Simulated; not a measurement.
**Energy ranking of YGa₆ structures**

The calculation used an electronic-structure code, DFT PBE, scalar-relativistic, plane waves, PAW. Settings: cutoff 420 eV, Γ-centred meshes no coarser than 0.19 Å⁻¹ for metals and 0.3 Å⁻¹ for insulators (2π included), Gaussian smearing.

These are static lattice energies at zero pressure. The comparison covers the computed candidates alone. The k mesh leaves about 4 meV/atom of noise in metals. No run is spin-polarised.

```
#                   started from       space group  atoms  V (Å³/atom)  ΔE (meV/atom)  gap on mesh (eV)
1                  database cell  P4/nbm (No. 125)     14         19.5              0              0.00
2  sites of a reported CaB6 cell   Pm-3m (No. 221)      7         30.0            771              0.00
```

The lowest structure: Space group P4/nbm (No. 125), tetragonal, a = 5.990 Å, c = 7.599 Å. Y has 12 Ga at 3.07–3.24 Å; around Ga on Wyckoff site g (4 atoms of the primitive cell) lie 1 Ga at 2.46 Å, 4 Ga at 2.64 Å and 4 Y at 3.24 Å; Ga on Wyckoff site m (8 atoms of the primitive cell) is coordinated by 3 Ga at 2.56–2.64 Å, 7 Ga at 3.02–3.12 Å and 1 Y at 3.07 Å. Its energy against the elements is -0.32 eV/atom. Energies over the elements count from the lowest elemental structures computed at the same level, with no empirical corrections.

```xyz
14
Lattice="5.9897 0.0000 0.0000 0.0000 5.9897 0.0000 0.0000 0.0000 7.5990" Properties=species:S:1:pos:R:3 pbc="T T T"
Y     0.0000    2.9949    0.0000
Y     2.9949    0.0000    0.0000
Ga    0.0000    0.0000    1.2292
Ga    0.0000    0.0000    6.3698
Ga    2.9949    2.9949    6.3698
Ga    2.9949    2.9949    1.2292
Ga    4.0622    1.0674    2.6759
Ga    4.9223    4.0622    2.6759
Ga    1.9275    4.9223    2.6759
Ga    1.0674    1.9275    2.6759
Ga    4.0622    4.9223    4.9231
Ga    4.9223    1.9275    4.9231
Ga    1.9275    1.0674    4.9231
Ga    1.0674    4.0622    4.9231
```

The second: Space group Pm-3m (No. 221), cubic, a = 5.941 Å. Y is coordinated by 24 Ga at 4.36 Å; Ga has 1 Ga at 2.31 Å and 4 Ga at 2.57 Å.

Run times: 6 of the runs behind this (inputs of 2 to 14 atoms) took 7.2 s to 8.4 min of wall time each (median 49 s), on one thread of various Arm Neoverse and Intel Xeon processors (where recorded). Launch command of the longest: `dft run input.yaml --threads 1 --pin off --max-ram 2560MiB --backend cpu --events-out ev --progress --plain --runs-dir out`. Some hosts were shared, and the program was a development build.
